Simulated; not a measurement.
**SnSe2O6: the band gap up the ladder of functionals**

The task here is to estimate one member of a computed series from the others.

Program: an electronic-structure code. PAW datasets, plane waves. The values are computed, spin-unpolarised, and not measurements.

### The structure to begin with

The cell was relaxed beforehand with r2SCAN.

It is monoclinic, P2_1/c (No. 14); a = 4.808 Å, b = 8.586 Å, c = 7.030 Å, β = 111.3° in the conventional setting, 15.02 Å³ an atom. Sn has 6 O at 2.05–2.06 Å; Se has 3 O at 1.70–1.72 Å; O has 1 Se at 1.70 Å and 1 Sn at 2.06 Å; O has 1 Se at 1.71 Å and 1 Sn at 2.05 Å; O has 1 Se at 1.72 Å and 1 Sn at 2.05 Å.

The structure in full:

Space group P2_1/c (No. 14). a = 4.808 Å, b = 8.586 Å, c = 7.030 Å, α = 90.00°, β = 111.29°, γ = 90.00°
| atom | site | symmetry | x | y | z |
| --- | --- | --- | --- | --- | --- |
| Sn | 2b | -1 | 0.5000 | 0.5000 | 0.5000 |
| Se | 4e | 1 | 0.1378 | 0.1504 | 0.3124 |
| O | 4e | 1 | 0.4165 | 0.0635 | 0.2572 |
| O | 4e | 1 | 0.7777 | 0.6573 | 0.6976 |
| O | 4e | 1 | 0.1508 | 0.8461 | 0.9198 |

The first run:

Contents of input.yaml:

```yaml
crystal:
  lattice:
    - [4.8079165452, 0.0, -0.0248678841]
    - [0.0, 8.586470276, 0.0]
    - [-2.5180282982, 0.0, 6.5632250169]
  atoms:
    - { symbol: Sn, position: [0.5, 0.5, 0.5] }
    - { symbol: Sn, position: [0.5, 0.0, 0.0] }
    - { symbol: Se, position: [0.137777239, 0.1503802611, 0.3123781078] }
    - { symbol: Se, position: [0.137777239, 0.3496197389, 0.8123781078] }
    - { symbol: Se, position: [0.862222761, 0.8496197389, 0.6876218922] }
    - { symbol: Se, position: [0.862222761, 0.6503802611, 0.1876218922] }
    - { symbol: O, position: [0.416474667, 0.0635278249, 0.2571854855] }
    - { symbol: O, position: [0.7777033238, 0.6572500111, 0.6976108815] }
    - { symbol: O, position: [0.1507826192, 0.8460614313, 0.9197699028] }
    - { symbol: O, position: [0.8492173808, 0.3460614313, 0.5802300972] }
    - { symbol: O, position: [0.583525333, 0.9364721751, 0.7428145145] }
    - { symbol: O, position: [0.416474667, 0.4364721751, 0.7571854855] }
    - { symbol: O, position: [0.8492173808, 0.1539385687, 0.0802300972] }
    - { symbol: O, position: [0.2222966762, 0.1572500111, 0.8023891185] }
    - { symbol: O, position: [0.7777033238, 0.8427499889, 0.1976108815] }
    - { symbol: O, position: [0.583525333, 0.5635278249, 0.2428145145] }
    - { symbol: O, position: [0.2222966762, 0.3427499889, 0.3023891185] }
    - { symbol: O, position: [0.1507826192, 0.6539385687, 0.4197699028] }
kpoints:
  mp_grid: { grid: [6, 4, 4] }
  band_path:
    path:
      - [0.0, 0.0, 0.0]
      - [1.245088314733e-50, 0.5, -5.115092016554e-34]
      - [-3.450610199617e-19, 0.5, 0.5]
      - [-3.450610199617e-19, -5.520056376497e-50, 0.5]
      - [0.0, 0.0, 0.0]
      - [-0.5, -5.399374756402e-34, 0.5]
      - [-0.5, 0.5, 0.5]
      - [1.245088314733e-50, 0.5, -5.115092016554e-34]
      - [-0.5, 0.5, 6.019540419576e-17]
      - [-0.5, -5.399374756402e-34, 6.019540419576e-17]
      - [0.0, 0.0, 0.0]
    npoints: 10
hamiltonian:
  xc: pbe
scf:
  occupations: { method: fermi_dirac, width: 0.02 }
  n_extra_bands: 8
output:
  forces: true
  stress: true
  eigenvalues: true
```

Steps of the session up to this table: PBE bands along the symmetry lines; r2SCAN; Single point with HSE06; PBE+SOC; Single point with PBE0.

One of the session's tables, all rows but one given; the rest of the session is left out.

| level | gap (eV) |
| --- | --- |
| PBE | 3.47 |
| r2SCAN | ? |
| HSE06 | 4.95 |
| PBE+SOC | 3.45 |
| PBE0 | 5.70 |

Estimate the missing values for r2SCAN.

As computed: gap (eV): 4.00. In the column «gap (eV)» it lies between PBE (3.47) and HSE06 (4.95).

Meshes: PBE 6×4×4, r2SCAN 6×4×4, HSE06 4×2×2, PBE+SOC 6×4×4, PBE0 4×2×2

PBE reaches 70 % of the HSE06 value, and r2SCAN 81 %. PBE0 lies 0.75 eV above HSE06, which differs from it by screening the long-range exchange.

To keep in mind: Warnings in the runs' records: stress exchange threshold loose, stress scf threshold loose.

Cost: 5 timed runs behind this (inputs of 18 atoms) took 6.4 to 72 s of wall time each (median 11 s), on one NVIDIA H100 GPU, with 4 threads of AMD EPYC 7R13 (Zen 3). Among them: r2SCAN single point, 6.4 s; PBE band structure, 11 s; HSE06 single point, 56 s; PBE0 single point, 72 s. Each time covers all that its run computed. The hosts were shared with other jobs. The program was a development build.
